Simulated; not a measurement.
**CaF$_{2}$ under strains and displacements**

These are results of an electronic-structure code, DFT PBE, scalar-relativistic, plane waves, PAW, not measurements.

Plane waves to 420 eV, a k mesh through Γ of 8×8×8 on the computed 3-atom cell and Gaussian smearing (0.02 eV); no spin polarisation.

Reference cell:

```yaml
crystal:
  lattice:
    - [0.00000, 2.73125, 2.73125]
    - [2.73125, 0.00000, 2.73125]
    - [2.73125, 2.73125, 0.00000]
  atoms:
    - { symbol: Ca, position: [0.00000, 0.00000, 0.00000] }
    - { symbol: F, position: [0.25000, 0.25000, 0.25000] }
    - { symbol: F, position: [0.75000, 0.75000, 0.75000] }
```

Each variant moves atoms of this cell by the vectors given, if any (Å), and then applies a symmetric strain (tensor components, Cartesian axes). The reference cell isn't relaxed at this level. Energies are per atom at zero smearing, counted from the lowest variant. Pressure is positive in compression.

1. strain (xx yy zz yz xz xy, %) -1.75 -0.25 -0.25 0.00 0.00 0.00; moves: Ca1 (-0.042, 0.000, 0.000); F2 (0.021, 0.000, 0.000); F3 (0.021, 0.000, 0.000)
2. no strain; moves: Ca1 (0.216, 0.281, 0.123)
3. strain (xx yy zz yz xz xy, %) -1.31 -1.31 -1.31 0.00 0.00 0.00
4. strain (xx yy zz yz xz xy, %) -2.04 -2.04 -2.04 0.00 0.00 0.00

```tsv
result	ΔE (meV/atom)	P (GPa)	largest force (eV/Å)	gap on mesh (eV)
A	117.4	8.40	2.49	7.17
B	0.0	4.41	0.30	7.37
C	16.0	8.36	0.00	7.68
D	3.2	5.93	0.00	7.54
```

(1) Which variant gave which result?

Results:

(1) A is 2, B is 1, C is 4, D is 3.

Time and hardware: 4 timed runs behind this (PBE single point; inputs of 3 atoms) needed 2.2 to 27 s of wall time each, on one thread (processor not recorded). Launch command: `dft run input.yaml --threads 1 --pin off --max-ram 1331MiB --backend cpu --events-out ev --progress --plain --runs-dir out`. The program was a development build.
